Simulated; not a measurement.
## Energy, volume and coordination in GaMo3

These are results of DFT PBE, scalar-relativistic, plane waves, PAW, not measurements. All cells share a 420 eV cutoff and Γ-centred k meshes spaced at most about 0.3 Å⁻¹ (about 0.25 or finer for metals, 2π included). No spin polarisation.

These are static total energies at zero pressure. Rows are sorted by volume; energies count from the lowest form computed. Coordination counts all near atoms (those within 1.25 times the shortest distance at each site; a plus sign parts nearer from farther groups; a slash parts the counts of unlike sites). The table shows 5 of 6 forms computed.

| row | form | source | atoms | coordination | V (Å³/atom) | gap on mesh (eV) | ΔE (meV/atom) |
| --- | --- | --- | --- | --- | --- | --- | --- |
| 1 | A15 type, Pm-3n | COD | 8 | Ga 12, Mo 2+12 | 15.3 | 0 | 0 |
| 2 | BiF3 (D0_3) type, Fm-3m | invented | 4 | Ga 8+6, Mo 8+6 | 15.5 | 0 | 263 |
| 3 | TiAl3 (D0_22) type, I4/mmm | invented | 4 | Ga 4+8, Mo 4+8 | 15.5 | 0 | ? |
| 4 | Ni3Sn (D0_19) type, P6_3/mmc | invented | 8 | Ga 12, Mo 12 | 15.6 | 0 | 171 |
| 5 | P3m1 | invented | 4 | Ga 10, Mo 8/1+9/12 | 16.5 | 0 | 678 |

The cell of row 3:

```cif
data_structure
_symmetry_space_group_name_H-M 'I4/mmm'
_symmetry_Int_Tables_number 139
_cell_length_a 3.7256
_cell_length_b 3.7256
_cell_length_c 8.9473
_cell_angle_alpha 90.000
_cell_angle_beta 90.000
_cell_angle_gamma 90.000
_cell_volume 124.19
loop_
_atom_site_label
_atom_site_type_symbol
_atom_site_symmetry_multiplicity
_atom_site_Wyckoff_symbol
_atom_site_fract_x
_atom_site_fract_y
_atom_site_fract_z
_atom_site_occupancy
Ga1 Ga 2 a 0.00000 0.00000 0.00000 1
Mo1 Mo 2 b 0.50000 0.50000 0.00000 1
Mo2 Mo 4 d 0.50000 0.00000 0.25000 1
```

Problem. How far above the lowest form does the open row lie?

Solution. 261 meV/atom, which puts it above row 4 and level, within the accuracy, with row 2. Counting all near atoms, row 3 has Ga 4+8, Mo 4+8 and the lowest form (row 1) has Ga 12, Mo 2+12.

The lowest form is a structure that the Crystallography Open Database (COD) lists.

The k mesh leaves some 4 meV/atom of noise in the energy of each metallic cell. Cells relaxed within their symmetry can be saddle points. Some types were kept out of the candidates beforehand, so the set may lack a known form.
